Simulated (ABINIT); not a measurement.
Crystal: Mg5Se.

```
Se Mg
1.0
     5.42047   -1.72051    0.00000
     5.42047    1.72051    0.00000
    -2.39049    0.00000    7.55143
Se Mg
1 5
Cartesian
  4.6410 0.0000 5.3126
  1.4222 0.0000 5.0820
  9.2141 0.0000 3.4314
  6.4239 0.0000 2.2025
  3.4319 0.0000 0.7904
  -1.9870 0.0000 7.0939
```

The cell comes from a database or a generator and needn't be the stable form of this composition.

```yaml
Program: ABINIT 10.8.3 (patched build)
Task: single point
Functional: PBEsol
Potentials_or_basis: JTH PAW PBE v2.0
Cutoff: 517 eV
k_mesh: 8 × 8 × 4
Occupations: fermi-dirac, width 0.05 eV
Spin: no spin polarisation
```

On this cell: pressure -1.3 GPa; largest force 0.114 eV/Å; band gap on the k mesh none (metal or under the smearing width).

The same run follows on a disturbed copy (atoms moved at random, drawn with an rms of 0.05 Å):

```
Se Mg
1.0
     5.42047   -1.72051    0.00000
     5.42047    1.72051    0.00000
    -2.39049    0.00000    7.55143
Se Mg
1 5
Direct
  0.57849 0.57759 0.70673
  0.28275 0.28379 0.67318
  0.95824 0.94095 0.44737
  0.65552 0.66154 0.29073
  0.33661 0.34038 0.10963
  0.00178 0.03747 0.94163
```

**Question.** What does the disturbed cell give?

**Answer.** The energy (extrapolated to zero smearing) moves by +5.9 meV/atom; pressure -1.4 GPa; largest force 0.382 eV/Å; band gap on the k mesh none (metal or under the smearing width).

Forces in eV/Å, atoms in the order of the input:
```
Se   0.086  0.024 -0.126
Mg  -0.197  0.012 -0.019
Mg   0.140  0.070  0.349
Mg  -0.082  0.004  0.078
Mg  -0.021  0.004 -0.189
Mg   0.075 -0.114 -0.093
```

Stress tensor (GPa, compression positive):
```
-2.09 -0.01  0.17
-0.01 -0.65 -0.11
 0.17 -0.11 -1.51
```

Caveats: the PAW data sets were made with another functional, which shifts forces and pressure a little.

Timing: of two timed runs behind this (PBEsol single point; inputs of 6 atoms), the shorter took 2.6 min of wall time and the longer 4.2 min, on 4 MPI ranks of Arm Neoverse V1. Launch command: `mpirun --bind-to none -np 4 abinit run.abi > log 2>&1`. The hosts were shared, so the times are rough.
